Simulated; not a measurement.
Here is a calculation.

The input input.yaml:

```yaml
crystal:
  lattice:
    - [3.355, 0.0, 0.0]
    - [-1.6775, 2.9055152297, 0.0]
    - [0.0, 0.0, 6.134]
  atoms:
    - { symbol: Se, position: [0.6666666667, 0.3333333333, 0.75] }
    - { symbol: Se, position: [0.3333333333, 0.6666666667, 0.25] }
    - { symbol: V, position: [0.0, 0.0, 0.0], spin: 2.0 }
hamiltonian:
  xc: pbe
  pseudopotentials: { kind: paw }
magnetization:
  spin_polarized: true
kpoints:
  mp_grid: { grid: [9, 9, 5] }
scf:
  occupations: { method: gaussian, width: 0.02 }
output:
  forces: true
  stress: true
  eigenvalues: true
```

Potentials or basis: built-in PAW.

Run with:

```bash
$ dft run input.yaml --threads 2 --pin off --max-ram 5632MiB --backend cpu --events-out ev --progress --plain --runs-dir out
```

What does it give for the largest force?

0.360 eV/Å.

What does it give for the pressure?

2.9 GPa.

Forces in eV/Å, atoms in the order of the input:
```
Se   0.000  0.000 -0.360
Se   0.000  0.000  0.360
V    0.000  0.000  0.000
```

Caveat: this functional lacks dispersion, which binds the layers, so the pressure and a relaxed spacing across them are unreliable.

A run of the PBE single point behind this (3 atoms in its input) needed 4.2 s on 2 threads of Intel Xeon Platinum 8488C (Sapphire Rapids), with a peak memory of 0.5 GiB. The host was shared, so the time is rough. The program was a development build.
